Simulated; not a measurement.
# Nb2O5: further runs on the relaxed cell

The task here is to estimate one member of a computed series from the others.

Computed with an electronic-structure code (DFT r2SCAN, scalar-relativistic, plane waves, PAW, unless a step's input says otherwise).

2 further runs of the same task are left out: 2 set aside as unsound or not needed.

### The structure to begin with

Symmetry: C2/m, No. 12, monoclinic system. The conventional cell has a = 12.895 Å, b = 3.824 Å, c = 3.983 Å, α = 90.00°, β = 90.70°, γ = 90.00°. Around Nb (site symmetry m) lie 6 O at 1.77 to 2.21 Å. O (site symmetry m) is surrounded by 2 Nb at 1.77 to 2.21 Å. O (site symmetry 2/m) is surrounded by 2 Nb at 1.90 Å. O (site symmetry m) is surrounded by 3 Nb at 1.99 to 2.20 Å.

As a file:

```cif
data_structure
_symmetry_space_group_name_H-M 'C2/m'
_symmetry_Int_Tables_number 12
_cell_length_a 12.8949
_cell_length_b 3.8239
_cell_length_c 3.9827
_cell_angle_alpha 90.000
_cell_angle_beta 90.703
_cell_angle_gamma 90.000
_cell_volume 196.37
loop_
_atom_site_label
_atom_site_type_symbol
_atom_site_symmetry_multiplicity
_atom_site_Wyckoff_symbol
_atom_site_fract_x
_atom_site_fract_y
_atom_site_fract_z
_atom_site_occupancy
Nb1 Nb 4 i 0.35365 0.50000 0.93349 1
O1 O 4 i 0.35121 0.50000 0.48794 1
O2 O 2 a 0.00000 0.00000 0.00000 1
O3 O 4 i 0.18479 0.50000 0.00397 1
```

It goes back to an entry of the Materials Project, which need not be the stable form.

It is the result of an earlier relaxation at this level (volume 14.03 Å³/atom; gap on the mesh: 2.74 eV).

The first run:

input.yaml reads:

```yaml
crystal:
  lattice:
    - [6.3823394129, -1.8926147846, 0.0076125229]
    - [6.3823394129, 1.8926147846, 0.0076125229]
    - [-0.053046143, 0.0, 3.9421478271]
  atoms:
    - { symbol: Nb, position: [0.8536457125, 0.8536457125, 0.9334866509] }
    - { symbol: Nb, position: [0.1463542875, 0.1463542875, 0.0665133491] }
    - { symbol: O, position: [0.8512102737, 0.8512102737, 0.4879447918] }
    - { symbol: O, position: [0.1487897263, 0.1487897263, 0.5120552082] }
    - { symbol: O, position: [0.0, 0.0, 0.0] }
    - { symbol: O, position: [0.684790852, 0.684790852, 0.0039708324] }
    - { symbol: O, position: [0.315209148, 0.315209148, 0.9960291676] }
basis:
  ecutwfc: 500
kpoints:
  mp_grid: { grid: [6, 6, 6] }
hamiltonian:
  xc: r2scan
scf:
  occupations: { method: gaussian, width: 0.02 }
output:
  forces: true
  stress: true
  eigenvalues: true
relax:
  adjacent_minimum: "off"
  f_tol: 0.01
  max_steps: 30
  cell: { stress_tol: 0.1, fix: [volume] }
```

Run with:

```
dft run input.yaml --threads 2 --pin off --max-ram 5120MiB --backend cpu --events-out ev --progress --plain --runs-dir out
```

Among the steps run: Point at V/V0 = 0.97; The cell scaled to 1.03 of its volume; The cell scaled to 0.94 of its volume; Point at V/V0 = 1.06; The cell scaled to 0.91 of its volume; Volume × 1.10; Point at V/V0 = 0.88.

One table of the session follows, with a row left open; its other results are not shown here.

It belongs to the step «Equation of state». 

```
volume (Å³/atom)  energy above the lowest point (meV/atom)  pressure (GPa)  gap on the mesh (eV)
          12.343                                     133.2           28.30                  2.81
          12.764                                      70.2           19.72                  2.70
          13.185                                      29.0           11.91                  2.66
          13.605                                       6.7            5.29                  2.68
          14.026                                       0.0            0.00                  2.74
          14.447                                       5.5           -3.97                  2.84
          14.868                                         ?               ?                     ?
          15.429                                      46.3           -8.13                  3.19
```

Estimate the missing values for volume (Å³/atom) = 14.868.

Worked estimate for «energy above the lowest point (meV/atom)». A straight line through the neighbours (14.447, 5.5) and (15.429, 46.3) gives 5.5 + (46.3 − 5.5) × (14.868 − 14.447) / (15.429 − 14.447) = 23.0; a parabola fitted to 3 rows on both sides gives 18.2.

**Answer.** energy above the lowest point (meV/atom): 19.7; pressure (GPa): -6.64; gap on the mesh (eV): 2.97. In «energy above the lowest point (meV/atom)» the line misses by +3.3 and the parabola by -1.5.

Wall-clock times with 7 atoms in the input, where recorded: r2SCAN fixed-volume relaxation (7 runs), 59 to 97 s each on 2 threads of Intel Xeon 6975P-C (Granite Rapids); r2SCAN cell relaxation, 79 s on 2 threads of Arm Neoverse V2. The times give a sense of scale, and aren't a controlled comparison. The hosts were shared, and the program was a development build.
